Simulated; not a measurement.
The cell is a measured one (Crystallography Open Database entry 4030790); the temperature and pressure of the measurement aren't taken into account, and nothing was relaxed.

Input and log of a run on RbLuS$_{2}$: DFT, PBE, all-electron LAPW, scalar-relativistic.

```yaml
crystal:
  lattice:
    - [1.9954984008, 1.1521015389, 7.61267]
    - [-1.9954984008, 1.1521015389, 7.61267]
    - [0.0, -2.3042030777, 7.61267]
  atoms:
    - { symbol: Rb, position: [0.0, 0.0, 0.0] }
    - { symbol: Lu, position: [0.5, 0.5, 0.5] }
    - { symbol: S, position: [0.2303, 0.2303, 0.2303] }
    - { symbol: S, position: [0.7697, 0.7697, 0.7697] }
kpoints:
  mp_grid: { grid: [9, 9, 9] }
  band_path:
    path:
      - [0.0, 0.0, 0.0]
      - [0.5, 0.5, 0.5]
      - [0.8180641346, 0.1819358654, 0.5]
      - [0.5, -0.1819358654, 0.1819358654]
      - [0.5, 0.0, 0.0]
      - [0.0, 0.0, 0.0]
      - [0.3409679327, -0.3409679327, 0.0]
      - [0.6590320673, 0.0, 0.3409679327]
      - [0.5, 0.0, 0.5]
    npoints: 8
scf:
  occupations: { method: fermi_dirac, width: 0.03 }
hamiltonian:
  xc: pbe
  pseudopotentials: { kind: all_electron, lapw: { basis_error: 0.001 } }
output:
  forces: true
  stress: true
  eigenvalues: true
  populations: true
  dos: { projected: true, de: 0.2, e_range: [-14, 8] }
```

What the program printed:

```
Rb: projections on atomic orbitals take those of the free atom 1s2 2s2 2p6 3s2 3p6 3d10 4s2 4p6 5s1, of charge +0.00 (hamiltonian.pseudopotentials.projection_atoms)
Lu: projections on atomic orbitals take those of the free atom 1s2 2s2 2p6 3s2 3p6 3d10 4s2 4p6 4d10 4f14 5s2 5p6 5d1 6s2, of charge +0.00 (hamiltonian.pseudopotentials.projection_atoms)
S: projections on atomic orbitals take those of the free atom 1s2 2s2 2p6 3s2 3p4, of charge +0.00 (hamiltonian.pseudopotentials.projection_atoms)
LAPW: plane waves up to 7.598 Å⁻¹, error target 1.0e-3 eV per atom; small_component_spin mean_spin; S in spheres of 1.160 Å, 14 of its electrons in bands, Dirac shells []; Rb in spheres of 1.564 Å, 25 of its electrons in bands, Dirac shells []; Lu in spheres of 1.564 Å, 35 of its electrons in bands, Dirac shells []
Engine: dft
Pseudopotentials: kind: all_electron
Pseudopotential: Rb, LAPW, valence charge 25, Koelling and Harmon's equation, gaussian nucleus
Pseudopotential: Lu, LAPW, valence charge 35, Koelling and Harmon's equation, gaussian nucleus
Pseudopotential: S, LAPW, valence charge 14, Koelling and Harmon's equation, gaussian nucleus
Functional definition: PBE
  parameter kappa = 0.804
  parameter beta = 0.06672455060314922
  exchange = pbe_x(kappa = kappa, mu = beta*pi^2/3)
  correlation = pbe_c(beta = beta)
Crystal: 4 atoms, lattice volume = 105.010 Å³
Basis set: ecut = 219.92835170207113 eV, 781 PW (Γ), FFT grids on a1−a3, a2−a3, a3, exchange–correlation at level 2
Bands: 53, of which v1, the nominal top of the filled ones, is band 44 counted from 1 (43 counted from 0)
Symmetry: 12 space group operations
Space group: R-3m (ITA 166), of the structure as read, at distance tolerance 4.7e-5 Å
k-points: 85 of 729
Non-local potential: Rb, projectors of the file, none
Non-local potential: Lu, projectors of the file, none
Non-local potential: S, projectors of the file, none
Initial density: superposition of atomic densities (chi_scale 0.1, normalization cell, long waves kept (reshape's long-wave potential 0.28 eV rms))
Initial wavefunctions: plane waves of lowest kinetic energy (no species holds an atomic orbital)
Functional: x = pbe(κ = 0.804, μ = 0.2195149727645171), c = pbe(β = 0.06672455060314922)
iter 1 solved again at ethr=3.72e-3 eV; its pass at ethr=1.00e-1 eV (dr2=3.27e0 eV) is discarded
SCF iter   1: F=—  HF=-499099.451376 eV  |F-HF|=—  |Δ(HF+E_count)|=         —  Δρ=3.80e-2  dr2=3.27e0  ethr=3.72e-3  ⟨swp⟩=2.0  Hψ=28297  notcnv=0
preconditioner: auto → Resta (q_TF=auto, 2.649 Å⁻¹)  ε∞=3.9  [insulator: Δε(μ)=3.357 eV  Ē_g=14.084 eV  σ=0.030 eV  W_gap=1.00  n_scr=36 (ndim 8)  ℏωp=24.0 eV  f_vac=0.097  D(μ)=0.00/eV (n_scr^D=0)  ε∞_Penn≈3.9]
SCF iter   2: F=—  HF=-499098.409302 eV  |F-HF|=—  |Δ(HF+E_count)|=    1.04e0  Δρ=1.59e-2  dr2=6.33e-1  ethr=3.72e-3  ⟨swp⟩=2.6  Hψ=13396  notcnv=0
SCF iter   3: F=—  HF=-499098.365610 eV  |F-HF|=—  |Δ(HF+E_count)|=   4.37e-2  Δρ=9.21e-3  dr2=2.04e-1  ethr=7.19e-4  ⟨swp⟩=2.3  Hψ=14470  notcnv=0
SCF iter   4: F=—  HF=-499098.301494 eV  |F-HF|=—  |Δ(HF+E_count)|=   6.41e-2  Δρ=5.07e-3  dr2=6.20e-2  ethr=2.31e-4  ⟨swp⟩=2.0  Hψ=14371  notcnv=0
iter 5 solved again at ethr=6.69e-6 eV; its pass at ethr=7.05e-5 eV (dr2=5.89e-3 eV) is discarded
SCF iter   5: F=—  HF=-499098.296213 eV  |F-HF|=—  |Δ(HF+E_count)|=         —  Δρ=1.76e-3  dr2=5.88e-3  ethr=6.69e-6  ⟨swp⟩=2.0  Hψ=23694  notcnv=0
the basis was enlarged: its passes take 585.6 KiB over the memory plan, 1 of 1 planned eigensolver slots
SCF iter   6: F=—  HF=-499098.299435 eV  |F-HF|=—  |Δ(HF+E_count)|=   3.22e-3  Δρ=4.99e-4  dr2=4.56e-4  ethr=6.68e-6  ⟨swp⟩=3.0  Hψ=14846  notcnv=0
SCF iter   7: F=—  HF=-499098.299966 eV  |F-HF|=—  |Δ(HF+E_count)|=   5.31e-4  Δρ=1.36e-4  dr2=3.11e-5  ethr=5.19e-7  ⟨swp⟩=3.0  Hψ=14798  notcnv=0
SCF iter   8: F=—  HF=-499098.300022 eV  |F-HF|=—  |Δ(HF+E_count)|=   5.56e-5  Δρ=4.43e-5  dr2=4.22e-6  ethr=3.53e-8  ⟨swp⟩=3.0  Hψ=14601  notcnv=0
SCF iter   9: F=—  HF=-499098.300029 eV  |F-HF|=—  |Δ(HF+E_count)|=   7.16e-6  Δρ=1.25e-5  dr2=2.85e-7  ethr=4.80e-9  ⟨swp⟩=3.0  Hψ=14678  notcnv=0
SCF iter  10: F=-499098.300029 eV  HF=-499098.300029 eV  |F-HF|=9.95e-9  |Δ(HF+E_count)|=   6.20e-7  Δρ=4.08e-6  dr2=3.65e-8  ethr=3.24e-10  ⟨swp⟩=3.0  Hψ=14709  notcnv=0
SCF 1 converged in 10 iterations: F = -499098.300029 eV  dr2 = 3.65e-8
NSCF: frozen V_eff on 65 k-points
SCF converged after 10 iterations
Free energy (F): -499098.300029 eV
Harris-Foulkes:  -499098.300029 eV  (|F-HF|=9.95e-9)
Internal energy: -499098.300029 eV  (E = F + TS)
E sigma→0 (E₀):  -499098.300029 eV
Fermi energy:    9.436989 eV
--- Per-component energies (eV) ---
  E_band       = -6509.192328
  E_kinetic    = 544738.795065
  E_xc         = -12353.112733
  E_electrostatic = -1031483.982361  (all electrons and nuclei)
  E_smearing   = -0.000000  (= −TS)
  E_closure    = 0.000000  (closes the sum)
  E_atoms      = -499077.420293  (free atoms, spherical and without spin; not in F)
  Σ components = -499098.300029   (vs F -499098.300029, Δ=0.00e0)
  Basis errors (estimates in eV, not in F): energy 3.5e-4 per atom: plane waves 3.1e-4 (1.7e-4 summed), levels above the bands 4.8e-89, relativity 9.4e-8, radial functions 4.2e-5, core shells 1.0e-6; eigenvalues (radial functions only) 1.3e-5; not estimated: angular momenta, meshes, grids; target (lapw.basis_error) 1.0e-3; muffin-tin radii S 1.160 Å, Rb 1.564 Å, Lu 1.564 Å
--- Forces (eV/Å), atoms counted from 1 ---
  atom   1  Rb     0.00000000     0.00000000     0.00000000
  atom   2  Lu    -0.00000000     0.00000000     0.00000000
  atom   3  S     -0.00000000    -0.00000000    -0.06351074
  atom   4  S      0.00000000     0.00000000     0.06351074
  max |Σ_I F_I| component: 4.50e-30 eV/Å
--- Stress (GPa, compression-positive) ---
        0.360467       0.000000      -0.000000
        0.000000       0.360467       0.000000
       -0.000000       0.000000       0.571883
  P = ⅓ Tr σ = 0.4309 GPa (4.309 kbar)
--- Band table (eV; the first three rows and the last of 85) ---
  k-point 0: bands = ["-210.4709", "-210.4709", "-210.4486", "-195.3949", "-195.3949", "-177.4417", "-177.4355", "-177.4355", "-177.4213", "-177.4213", "-140.1640", "-140.1640", "-140.1640", "-140.1640", "-140.1614", "-140.1614", "-89.6400", "-89.6400", "-89.6227", "-89.6227", "-89.6180", "-46.7382", "-17.7309", "-17.4735", "-17.3660", "-17.3660", "-3.3923", "-3.0085", "-1.6285", "-1.6285", "-1.2213", "4.4895", "4.4895", "4.5097", "4.5247", "4.5420", "4.5420", "4.5734", "5.0876", "6.6023", "6.6023", "8.0201", "8.2748", "8.2748", "11.5139", "11.9660", "12.0247", "12.0247", "13.8414", "13.9791", "13.9791", "14.7429", "15.9924"]
  k-point 1: bands = ["-210.4709", "-210.4709", "-210.4486", "-195.3949", "-195.3949", "-177.4417", "-177.4355", "-177.4355", "-177.4213", "-177.4213", "-140.1640", "-140.1640", "-140.1640", "-140.1640", "-140.1614", "-140.1614", "-89.6400", "-89.6400", "-89.6227", "-89.6227", "-89.6180", "-46.7379", "-17.7241", "-17.4707", "-17.3796", "-17.3690", "-3.3265", "-2.9680", "-1.6920", "-1.6464", "-1.2673", "4.4878", "4.4933", "4.5125", "4.5260", "4.5333", "4.5416", "4.5674", "5.2386", "6.4627", "6.6448", "7.7058", "8.0255", "8.1164", "11.7917", "11.8652", "12.2930", "12.4728", "13.5165", "14.0567", "14.5949", "14.9326", "15.7597"]
  k-point 2: bands = ["-210.4709", "-210.4709", "-210.4486", "-195.3949", "-195.3949", "-177.4417", "-177.4355", "-177.4355", "-177.4213", "-177.4213", "-140.1640", "-140.1640", "-140.1640", "-140.1640", "-140.1614", "-140.1614", "-89.6400", "-89.6400", "-89.6227", "-89.6227", "-89.6180", "-46.7371", "-17.7067", "-17.4637", "-17.4136", "-17.3764", "-3.1526", "-2.8844", "-1.8234", "-1.6910", "-1.3772", "4.4866", "4.5022", "4.5128", "4.5259", "4.5319", "4.5409", "4.5544", "5.5327", "6.1826", "6.7427", "6.7982", "7.7885", "7.9207", "11.4954", "12.4399", "12.8802", "13.1494", "13.7513", "14.2270", "14.3154", "15.3318", "16.1408"]
  k-point 84: bands = ["-210.4709", "-210.4709", "-210.4486", "-195.3949", "-195.3949", "-177.4417", "-177.4355", "-177.4355", "-177.4213", "-177.4213", "-140.1640", "-140.1640", "-140.1640", "-140.1640", "-140.1614", "-140.1614", "-89.6400", "-89.6400", "-89.6227", "-89.6227", "-89.6180", "-46.7379", "-17.7253", "-17.4694", "-17.3796", "-17.3690", "-3.5496", "-2.5720", "-1.6633", "-1.6464", "-1.5012", "4.4870", "4.4928", "4.4973", "4.5259", "4.5360", "4.5415", "4.5675", "5.5860", "6.2982", "6.6751", "7.5734", "7.7694", "8.0539", "11.7141", "12.3279", "12.3630", "12.8051", "13.4765", "14.3327", "14.4552", "15.0329", "15.3089"]
--- Löwdin populations: 4 sites ---
  site symbol       q [e]
     0     Rb     36.2299
     1     Lu     70.3540
     2      S     16.6385
     3      S     16.6385
  spilling = 0.000993 (of n_electrons = 140.000000)
```

Timing: the run behind this (4 atoms in its input) took 1.8 min on one thread (processor not recorded). The program was a development build.
